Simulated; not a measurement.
CuS: gradients before and after relaxing the atoms

Start: a computed structure from the Materials Project (it need not be an observed phase), taken as it stands.

```cif
data_CuS
_symmetry_space_group_name_H-M 'Cmcm'
_symmetry_Int_Tables_number 63
_cell_length_a 3.7541
_cell_length_b 6.5511
_cell_length_c 16.2929
_cell_angle_alpha 90.000
_cell_angle_beta 90.000
_cell_angle_gamma 90.000
loop_
_atom_site_label
_atom_site_type_symbol
_atom_site_symmetry_multiplicity
_atom_site_Wyckoff_symbol
_atom_site_fract_x
_atom_site_fract_y
_atom_site_fract_z
Cu1 Cu 8 f 0.5000 0.8380 0.1066
Cu4 Cu 4 c 0.5000 0.8640 0.7500
S7 S 8 f 0.5000 0.5042 0.0642
S8 S 4 c 0.5000 0.8048 0.2500
```

One atom of each set is listed; the run and its k-mesh use a cell of 12 atoms with edges of 3.78, 3.78, 16.29 Å.

Method: Kohn–Sham DFT, PBE, plane waves and PAW, scalar-relativistic, collinear spin, 420 eV cutoff, Γ-centred 14×14×3 k-points, Fermi–Dirac smearing 0.05 eV. Start moments as typed (μB): 1 on each Cu, none on the rest.

The largest force at the start is 0.19 eV/Å. Relaxing the ions at fixed cell moves them by 0.195 Å at most (atom 4, Cu) and 0.114 Å rms.

| site | moved (Å) | first shell before | first shell after | V_zz before (10²¹ V/m²) | η before |
| --- | --- | --- | --- | --- | --- |
| Cu1 | 0.036 | 4 S at 2.28–2.35 Å | 4 S at 2.28–2.35 Å | 0.42 | 0.05 |
| Cu4 | 0.195 | 3 S at 2.17–2.18 Å | 3 S at 2.17–2.18 Å | 4.48 | 0.08 |
| S7 | 0.019 | 1 S at 2.09 Å, 3 Cu at 2.28–2.29 Å | 1 S at 2.11 Å, 3 Cu at 2.28–2.30 Å | 19.25 | 0.02 |
| S8 | 0.191 | 5 Cu at 2.17–2.35 Å | 5 Cu at 2.17–2.35 Å | 1.15 | 0.31 |

**Question.** How do the gradients change?

**Answer.** 

| site | V_zz after | η after | change of V_zz |
| --- | --- | --- | --- |
| Cu1 | 0.68 | 0.30 | +0.26 |
| Cu4 | 4.41 | 0.18 | -0.07 |
| S7 | 19.39 | 0.04 | +0.14 |
| S8 | -1.01 | 0.96 | – |

The largest change of V_zz along a kept axis is on Cu1, from 0.42 to 0.68. The whole tensor moves most on S7, by 0.65 along its most changed direction. In per cent, |V_zz| changes by -1 on Cu, +1 on S (all sites that start above 2). Where |V_zz| stays above 0.1 and the axes keep their order, η moves most on Cu1, from 0.05 to 0.30. On S8 the largest principal value lies along another axis in the second run, so the two V_zz can't be compared directly.

With no gap above 0.1 eV, as in a metal, the gradients can converge slowly in k. The start moments die out, and the run ends without spin.

Time and hardware: of two timed runs behind this (inputs of 12 atoms), the shorter needed 66 s of wall time and the longer 4.1 min, on 4 threads of Intel Xeon 6975P-C (Granite Rapids). Launch command: `dft run input.yaml --threads 4 --pin off --max-ram 10240MiB --backend cpu --events-out ev --progress --plain --runs-dir out`. The hosts were shared with other jobs. The program was a development build.
